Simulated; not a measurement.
# WO₂, one structure, two calculations

Cell: a refined structure from the COD, its atoms then relaxed with PBE in this cell.

```
CELL_PARAMETERS angstrom
5.57690 0.00000 0.00000
0.00000 4.89860 0.00000
-2.89005 0.00000 4.87166
ATOMIC_POSITIONS crystal
W 0.23042 0.99335 0.01442
W 0.76958 0.49335 0.48558
W 0.76958 0.00665 0.98558
W 0.23042 0.50665 0.51442
O 0.11348 0.21999 0.23509
O 0.88652 0.71999 0.26491
O 0.88652 0.78001 0.76491
O 0.11348 0.28001 0.73509
O 0.39063 0.69832 0.29749
O 0.60937 0.19832 0.20251
O 0.60937 0.30168 0.70251
O 0.39063 0.80168 0.79749
```

Atom numbers follow the list; atoms alike are taken as one site, whose name carries the number of the first.

First run. Computed with an electronic-structure code: DFT, PBE, plane waves and PAW, scalar-relativistic, collinear spin, 420 eV cutoff, Γ-centred 8×8×8 k-points, Fermi–Dirac smearing 0.05 eV. Start moments as typed (μB): 2 on each W, none on the rest.

```tsv
site	atom	V_zz (10²¹ V/m²)	η
W	1	-7.93	0.71
O5	5	3.33	0.59
O9	9	-2.83	0.71
```

Second run. The same atoms and settings, except that the functional is r2SCAN and the cutoff is 500 eV.

Q: What does the second run give?

A: 

```tsv
site	atom	V_zz	η	change of V_zz
W	1	-8.55	0.84	-0.62
O5	5	3.34	0.69	+0.01
O9	9	-2.83	0.75	0.00
```

The largest change of V_zz is on W, from -7.93 to -8.55. In per cent, |V_zz| changes by +8 on W, 0 on O (all sites that start above 2).

With no gap above 0.1 eV, as in a metal, the gradients can converge slowly in k. Without spin–orbit coupling the gradients at and beside W can be off by some per cent, at some sites by more. The start moments die out, and the run ends without spin.
For the first run: At this cell the PBE pressure is 6 GPa, so with PBE the cell would grow if it were relaxed.
For the second run: The largest force is 0.6 eV/Å, so the atoms aren't at the calculated equilibrium and relaxing them would move these values. The program didn't check the stability of this electronic state in full, so a lower one may lie near.

Timing: of two timed runs behind this (inputs of 12 atoms), the shorter took 3.2 min of wall time and the longer 4.1 min, on 4 threads of Arm Neoverse V2 or Intel Xeon Platinum 8259CL (Skylake/Cascade Lake). Launch command: `dft run input.yaml --threads 4 --pin off --max-ram 8192MiB --backend cpu --events-out ev --progress --plain --runs-dir out`. The hosts were shared with other jobs. The program was a development build.
